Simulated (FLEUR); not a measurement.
# CdTe (P6_3mc) in FLEUR: notebook

One crystal, CdTe, is run at these levels: PBEsol; tasks: equation of state.

Everything below comes from runs of FLEUR MaX-R8.1 (later development tree). Logs are shortened: lines on timing, memory, paths and dates and some standing lists are left out, and cuts for length are marked.

**1. The crystal as given**

It takes space group P6_3mc (No. 186, hexagonal). Conventional cell: a = 4.633 Å, b = 4.633 Å, c = 7.602 Å, α = 90.00°, β = 90.00°, γ = 120.00°. Te (site symmetry 3m) is surrounded by 4 Cd at 2.84 to 2.85 Å. Around Cd (site symmetry 3m) lie 4 Te at 2.84 to 2.85 Å.

Measurements of this composition are mostly on another form, of space group No. 216.

**2. Equation of state, PBEsol, 33.21 Å³/atom (volume scaled by 0.94)**

Input file inp.xml:

```xml
<?xml version="1.0" encoding="UTF-8" standalone="no"?>
<fleurInput fleurInputVersion="0.39">
   <comment>
      CdTe                                                                                                
   </comment>
   <calculationSetup>
      <cutoffs Kmax="4.3" Gmax="13.3" GmaxXC="13.3" numbands="0"/>
      <scfLoop itmax="60" minDistance="0.00001" maxIterBroyd="15" imix="Anderson" alpha="0.05" precondParam="0.0" spinf="2.0" sdNocoIR="T"/>
      <coreElectrons ctail="T" frcor="F" kcrel="0" coretail_lmax="0"/>
      <xcFunctional name="PBEs" relativisticCorrections="F"/>
      <magnetism jspins="1"/>
      <soc l_soc="F" theta="0.0" phi="0.0" spav="F"/>
      <expertModes spex="0" secvar="F"/>
      <geometryOptimization l_f="F" forcealpha="1.0" forcemix="BFGS" epsdisp="0.00001" epsforce="0.00001"/>
      <ldaU l_linMix="F" mixParam="0.05" spinf="1.0"/>
   </calculationSetup>
   <cell>
      <bzIntegration valenceElectrons="84.0" mode="hist" fermiSmearingEnergy="0.00183747">
         <kPointListSelection listName="default-1"/>
         <!-- k-points included here -->
         <xi:include xmlns:xi="http://www.w3.org/2001/XInclude" href="kpts.xml"> </xi:include>
      </bzIntegration>
      <!-- symmetry operations included here -->
      <xi:include xmlns:xi="http://www.w3.org/2001/XInclude" href="sym.xml"> </xi:include>
      <bulkLattice scale="0.9795861087">
         <bravaisMatrix>
            <row-1>    8.7556059835428375     0.0000000000000000     0.0000000000000000</row-1>
            <row-2>   -4.3778029917714187     7.5825772071669784     0.0000000000000000</row-2>
            <row-3>    0.0000000000000000     0.0000000000000000    14.3665147010457286</row-3>
         </bravaisMatrix>
      </bulkLattice>
   </cell>
   <atomSpecies>
      <species name="Tellurium (Te)" element="Te" atomicNumber="52">
         <mtSphere radius="2.28" gridPoints="781" logIncrement="0.017"/>
         <atomicCutoffs lmax="9" lnonsphr="9"/>
         <electronConfig flipSpins="F">
            <coreConfig>(1s1/2) (2s1/2) (2p1/2) (2p3/2) (3s1/2) (3p1/2) (3p3/2) (4s1/2) (3d3/2) (3d5/2)</coreConfig>
            <valenceConfig>(4p1/2) (4p3/2) (5s1/2) (4d3/2) (4d5/2) (5p1/2) (5p3/2)</valenceConfig>
            <stateOccupation state="(5p1/2)" spinUp="0.666667" spinDown="0.666667"/>
            <stateOccupation state="(5p3/2)" spinUp="1.333333" spinDown="1.333333"/>
         </electronConfig>
         <energyParameters s="5" p="5" d="5" f="4"/>
         <lo type="SCLO" l="1" n="4" eDeriv="0"/>
         <lo type="SCLO" l="1" n="4" eDeriv="1"/>
         <lo type="SCLO" l="2" n="4" eDeriv="0"/>
         <lo type="SCLO" l="2" n="4" eDeriv="1"/>
         <lo type="SCLO" l="0" n="5" eDeriv="2"/>
         <lo type="SCLO" l="3" n="4" eDeriv="2"/>
      </species>
      <species name="Cadmium (Cd)" element="Cd" atomicNumber="48">
         <mtSphere radius="2.54" gridPoints="867" logIncrement="0.015"/>
         <atomicCutoffs lmax="10" lnonsphr="10"/>
         <electronConfig flipSpins="F">
            <coreConfig>(1s1/2) (2s1/2) (2p1/2) (2p3/2) (3s1/2) (3p1/2) (3p3/2) (3d3/2) (3d5/2)</coreConfig>
            <valenceConfig>(4s1/2) (4p1/2) (4p3/2) (5s1/2) (4d3/2) (4d5/2)</valenceConfig>
         </electronConfig>
         <energyParameters s="5" p="5" d="4" f="4"/>
         <lo type="SCLO" l="0" n="4" eDeriv="0"/>
         <lo type="SCLO" l="1" n="4" eDeriv="0"/>
         <lo type="SCLO" l="1" n="4" eDeriv="1"/>
         <lo type="SCLO" l="2" n="4" eDeriv="2"/>
         <lo type="SCLO" l="3" n="4" eDeriv="2"/>
      </species>
   </atomSpecies>
   <atomGroups>
      <atomGroup species="Tellurium (Te)">
         <relPos label="                   1">-1.000/3.000 1.000/3.000 -.1253645600</relPos>
         <relPos label="                   2">1.000/3.000 -1.000/3.000 .3746354400</relPos>
         <force calculate="T" relaxXYZ="TTT"/>
      </atomGroup>
      <atomGroup species="Cadmium (Cd)">
         <relPos label="                   3">-1.000/3.000 1.000/3.000 -.4996354400</relPos>
         <relPos label="                   4">1.000/3.000 -1.000/3.000 .0003645600</relPos>
         <force calculate="T" relaxXYZ="TTT"/>
      </atomGroup>
   </atomGroups>
   <output dos="F" band="F" slice="F">
      <checks vchk="F" cdinf="F"/>
      <bandDOS minEnergy="-.5*Htr" maxEnergy="0.5*Htr" sigma="0.015" storeEVData="T"/>
      <vacuumDOS vacdos="F" integ="F" star="F" nstars="0" locx1="0.0" locy1="0.0" locx2="0.0" locy2="0.0" nstm="0" tworkf="0.0"/>
      <unfoldingBand unfoldBand="F" supercellX="1" supercellY="1" supercellZ="1"/>
      <plotting iplot="0" polar="F">
         <plot TwoD="T" vec1="  1.0  0.0  0.0" vec2="  0.0  1.0  0.0" vec3="  0.0  0.0  1.0" zero="  0.0  0.0  0.0" file="plot"/>
      </plotting>
      <chargeDensitySlicing numkpt="0" minEigenval="0.0" maxEigenval="0.0" nnne="0" pallst="F"/>
      <specialOutput eonly="F"/>
      <moessbauerParams electricFieldGradient="T" isomerShift="T" coreHyperfine="T" valenceHyperfine="T"/>
      <magneticCircularDichroism mcd="F" energyLo="-10.0" energyUp="0.0"/>
   </output>
  <!-- We include the file relax.xml here to enable relaxations (see documentation) -->
  <xi:include xmlns:xi="http://www.w3.org/2001/XInclude" href="relax.xml"> <xi:fallback/> </xi:include>
</fleurInput>
```

Potentials or basis: all-electron, FLAPW.

Launch:

```
> inpgen -f crystal.txt -profile fastHighL
> # inp.xml edited to the form shown
> mpirun -n 4 fleur_MPI -pe_per_kpt 1
```

Output:

```text
Welcome to FLEUR        (www.flapw.de)
      MaX-Release 8.1          (www.max-centre.eu)

 ========== k-point set info ==========
 Selected k-point list: default-1
 k-point list type: mesh
 7 x 7 x 4
 Number of k points: 24

 ------------Calculation Setup---------------------------
 Number of MPI-tasks      :            4
 Number of PE/node        :            4
 Number of OMP-threads    :            1
 Using exactly            1  PE per kpt
 k-points in parallel     :            4
 pe's per k-point         :            1
 No of k-point loops      :            6
 Using exactly            1  PE per kpt
 Using exactly            1  PE per kpt
 Using exactly            1  PE per kpt
 Eigenvalue solver        :       lapack
 Number of basis functions:         1386
 Approximate size of matrices (H+S) per k-point:         0.057 GB
 --------------------------------------------------------
 Iteration:     1   Distance:       5.68215176 me/bohr^3
 Iteration:     2   Distance:       5.23043234 me/bohr^3
 Iteration:     3   Distance:       3.12500727 me/bohr^3
 Iteration:     4   Distance:       0.94895444 me/bohr^3
 Iteration:     5   Distance:       0.67086701 me/bohr^3
 Iteration:     6   Distance:       0.13028548 me/bohr^3
 Iteration:     7   Distance:       0.09743564 me/bohr^3
 Iteration:     8   Distance:       0.03625591 me/bohr^3
 Iteration:     9   Distance:       0.00725572 me/bohr^3
 Iteration:    10   Distance:       0.00374652 me/bohr^3
 Iteration:    11   Distance:       0.00035288 me/bohr^3
 Iteration:    12   Distance:       0.00027460 me/bohr^3
 Iteration:    13   Distance:       0.00007703 me/bohr^3
 Iteration:    14   Distance:       0.00001226 me/bohr^3
 Iteration:    15   Distance:       0.00000465 me/bohr^3

 ********************************************************************
 Run finished successfully
 Stop message:
   all done
 ********************************************************************
```

Wall time 4.7 min (4 MPI ranks of Intel Xeon Platinum 8175M at 2.50GHz (Skylake/Cascade Lake), shared host).

What came out:

```yaml
Free_energy: -674157.6969 eV
Band_gap_on_the_k_mesh: 0.77 eV, direct
Valence_electrons_inside_the_program's_atomic_spheres: Te 19.00; Cd 18.55 (radii Te 2.28, Cd 2.54 bohr)
```

Caveat: spin-orbit coupling is left out, which moves the levels of the heavy elements.

**3. Equation of state, PBEsol, 33.92 Å³/atom (volume scaled by 0.96)**

Edit inp.xml of step 2 so:

```diff
@@ -24,3 +24,3 @@
       <xi:include xmlns:xi="http://www.w3.org/2001/XInclude" href="sym.xml"> </xi:include>
-      <bulkLattice scale="0.9795861087">
+      <bulkLattice scale="0.9864848297">
          <bravaisMatrix>
```

Potentials or basis: all-electron, FLAPW.

Launch:

```
> inpgen -f crystal.txt -profile fastHighL
> # inp.xml edited to the form shown
> mpirun -n 4 fleur_MPI -pe_per_kpt 1
```

Run time: 5 min. Hardware: 4 MPI ranks of Intel Xeon Platinum 8175M at 2.50GHz (Skylake/Cascade Lake), shared host.

It converged, with:

| Quantity | Value |
| --- | --- |
| Free energy | -674157.7110 eV |
| Band gap on the k mesh | 0.71 eV, direct |
| Valence electrons inside the program's atomic spheres | Te 18.99; Cd 18.53 (radii Te 2.28, Cd 2.54 bohr) |

Caveat: spin-orbit coupling is left out, which moves the levels of the heavy elements.

**4. Equation of state, PBEsol, 34.63 Å³/atom (volume scaled by 0.98)**

Edit inp.xml of step 3 so:

```diff
@@ -24,3 +24,3 @@
       <xi:include xmlns:xi="http://www.w3.org/2001/XInclude" href="sym.xml"> </xi:include>
-      <bulkLattice scale="0.9864848297">
+      <bulkLattice scale="0.9932883884">
          <bravaisMatrix>
```

Launch:

```
> inpgen -f crystal.txt -profile fastHighL
> # inp.xml edited to the form shown
> mpirun -n 4 fleur_MPI -pe_per_kpt 1
```

Wall time 4.7 min (4 MPI ranks of Intel Xeon Platinum 8175M at 2.50GHz (Skylake/Cascade Lake), shared host).

It converged, with:

* Free energy: -674157.7090 eV
* Band gap on the k mesh: 0.65 eV, direct
* Valence electrons inside the program's atomic spheres: Te 18.98; Cd 18.52 (radii Te 2.28, Cd 2.54 bohr)

Caveat: spin-orbit coupling is left out, which moves the levels of the heavy elements.

**5. Equation of state, PBEsol, 35.33 Å³/atom**

Edit inp.xml of step 4 so:

```diff
@@ -24,3 +24,3 @@
       <xi:include xmlns:xi="http://www.w3.org/2001/XInclude" href="sym.xml"> </xi:include>
-      <bulkLattice scale="0.9932883884">
+      <bulkLattice scale="1.0000000000">
          <bravaisMatrix>
```

Launch:

```
> inpgen -f crystal.txt -profile fastHighL
> # inp.xml edited to the form shown
> mpirun -n 4 fleur_MPI -pe_per_kpt 1
```

Wall time 4.4 min (4 MPI ranks of Intel Xeon Platinum 8175M at 2.50GHz (Skylake/Cascade Lake), shared host).

It converged, with:

* Free energy: -674157.6935 eV
* Band gap on the k mesh: 0.58 eV, direct
* Valence electrons inside the program's atomic spheres: Te 18.97; Cd 18.50 (radii Te 2.28, Cd 2.54 bohr)

Caveat: spin-orbit coupling is left out, which moves the levels of the heavy elements.

**6. Equation of state, PBEsol, 36.04 Å³/atom (volume scaled by 1.02)**

Edit inp.xml of step 5 so:

```diff
@@ -24,3 +24,3 @@
       <xi:include xmlns:xi="http://www.w3.org/2001/XInclude" href="sym.xml"> </xi:include>
-      <bulkLattice scale="1.0000000000">
+      <bulkLattice scale="1.0066227096">
          <bravaisMatrix>
```

Potentials or basis: all-electron, FLAPW.

Launch:

```
> inpgen -f crystal.txt -profile fastHighL
> # inp.xml edited to the form shown
> mpirun -n 4 fleur_MPI -pe_per_kpt 1
```

Wall time 6.1 min (4 MPI ranks of Intel Xeon Platinum 8175M at 2.50GHz (Skylake/Cascade Lake), shared host).

The run converged. Its results:

```
Free energy                                           : -674157.6654 eV
Band gap on the k mesh                                : 0.53 eV, direct
Valence electrons inside the program's atomic spheres : Te 18.96; Cd 18.48 (radii Te 2.28, Cd 2.54 bohr)
```

Caveat: spin-orbit coupling is left out, which moves the levels of the heavy elements.

**7. Equation of state, PBEsol, 36.75 Å³/atom (volume scaled by 1.04)**

Edit inp.xml of step 6 so:

```diff
@@ -24,3 +24,3 @@
       <xi:include xmlns:xi="http://www.w3.org/2001/XInclude" href="sym.xml"> </xi:include>
-      <bulkLattice scale="1.0066227096">
+      <bulkLattice scale="1.0131594038">
          <bravaisMatrix>
```

Launch:

```
> inpgen -f crystal.txt -profile fastHighL
> # inp.xml edited to the form shown
> mpirun -n 4 fleur_MPI -pe_per_kpt 1
```

It took 6 min on 4 MPI ranks of Intel Xeon Platinum 8175M at 2.50GHz (Skylake/Cascade Lake), shared host.

Results (log left out):

```yaml
Free_energy: -674157.6265 eV
Band_gap_on_the_k_mesh: 0.47 eV, direct
Valence_electrons_inside_the_program's_atomic_spheres: Te 18.96; Cd 18.47 (radii Te 2.28, Cd 2.54 bohr)
```

Caveat: spin-orbit coupling is left out, which moves the levels of the heavy elements.

**8. Equation of state, PBEsol, 37.45 Å³/atom (volume scaled by 1.06)**

Edit inp.xml of step 7 so:

```diff
@@ -24,3 +24,3 @@
       <xi:include xmlns:xi="http://www.w3.org/2001/XInclude" href="sym.xml"> </xi:include>
-      <bulkLattice scale="1.0131594038">
+      <bulkLattice scale="1.0196128224">
          <bravaisMatrix>
```

Launch:

```
> inpgen -f crystal.txt -profile fastHighL
> # inp.xml edited to the form shown
> mpirun -n 4 fleur_MPI -pe_per_kpt 1
```

It took 5.4 min on 4 MPI ranks of Intel Xeon Platinum 8175M at 2.50GHz (Skylake/Cascade Lake), shared host.

Results (log left out):

- Free energy: -674157.5776 eV
- Band gap on the k mesh: 0.41 eV, direct
- Valence electrons inside the program's atomic spheres: Te 18.95; Cd 18.45 (radii Te 2.28, Cd 2.54 bohr)

Caveat: spin-orbit coupling is left out, which moves the levels of the heavy elements.

**9. Equation of state, PBEsol**

Potentials or basis: all-electron, FLAPW.

This step only gathers the single runs of the series.

What came out:

```yaml
Equilibrium_volume: 34.19 Å³/atom
Bulk_modulus_at_fixed_shape_and_positions: 41 GPa
Pressure_derivative_of_the_bulk_modulus: "4.7 (rough: it moves with the points fitted)"
```

Energy against volume, from the lowest point:
| volume (Å³/atom) | energy (meV/atom) |
| --- | --- |
| 33.214 | 3.50 |
| 33.921 | 0.00 |
| 34.628 | 0.48 |
| 35.334 | 4.37 |
| 36.041 | 11.40 |
| 36.748 | 21.12 |
| 37.454 | 33.35 |

Caveat: the cell was scaled at fixed shape and fractional positions, which overstates the stiffness of a crystal with free parameters, most of all of layers and chains. Spin-orbit coupling is left out, which matters for the levels of Te.
